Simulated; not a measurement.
TiSeS: the effect of Hubbard term

TiSeS:

```xyz
3
Lattice="3.4883 0.0000 0.0000 -1.7441 3.0209 0.0000 0.0000 0.0000 6.1819" Properties=species:S:1:pos:R:3 pbc="T T T"
Se    1.7441    1.0070    1.5035
Ti    0.0000    2.0140    6.0952
S     0.0000    0.0000    4.7651
```

The cell comes from a database or a generator and needn't be the stable form of this composition.

Alike in all runs:

```yaml
Program: an electronic-structure code
Task: band structure
Functional: LDA
Potentials_or_basis: built-in PAW
Cutoff: "420 eV (not typed: the program's choice for these potentials)"
k_mesh: 9 × 9 × 5
Occupations: fermi-dirac, width 0.05 eV
Spin: no spin polarisation
Path: "[[\"G\", \"M\", \"K\", \"G\", \"A\", \"L\", \"H\", \"A\"], [\"L\", \"M\"], [\"K\", \"H\"]]"
Points_for_each_segment_of_the_path: 14
Hubbard_projectors: ortho-atomic (the default)
Double_counting: fll (the default)
```

Question: One run gave: gap on the mesh none; pressure -2.7 GPa; largest force 0.15 eV/Å. Which Hubbard term did it use?
A. Ti d U = 1 eV
B. Ti d U = 3 eV
C. Ti d U = 5 eV
D. Ti d U = 6 eV
E. Ti d U = 4 eV

Answer: B.

```tsv
Hubbard term	gap on the mesh (eV)	pressure (GPa)	largest force (eV/Å)
none	none	-5.2	0.32
Ti d U = 1 eV	none	-4.5	0.25
Ti d U = 2 eV	none	-3.6	0.18
Ti d U = 3 eV	none	-2.7	0.15
Ti d U = 4 eV	0.18	-1.6	0.16
Ti d U = 5 eV	0.43	-0.4	0.24
Ti d U = 6 eV	0.72	0.8	0.33
Ti d U = 8 eV	1.34	3.3	0.50
```

Caveats: the PAW data sets come from PBE, with cores solved anew for the run's functional, which leaves a small shift of forces and pressure; U without spin polarisation on a metal has little footing (some runs).

A k mesh can miss the band edges.

A gap of «none» marks a metal or a gap under the smearing width.

Wall-clock times with 3 atoms in the input: LDA+U band structure (7 runs), 13 to 18 s each; LDA band structure, 15 s. They ran on 2 threads of Arm Neoverse V1. Launch command: `dft run input.yaml --threads 2 --pin off --max-ram 5632MiB --backend cpu --events-out ev --progress --plain --runs-dir out`. This isn't a like-for-like benchmark. The hosts were shared, so the times are rough. The program was a development build.
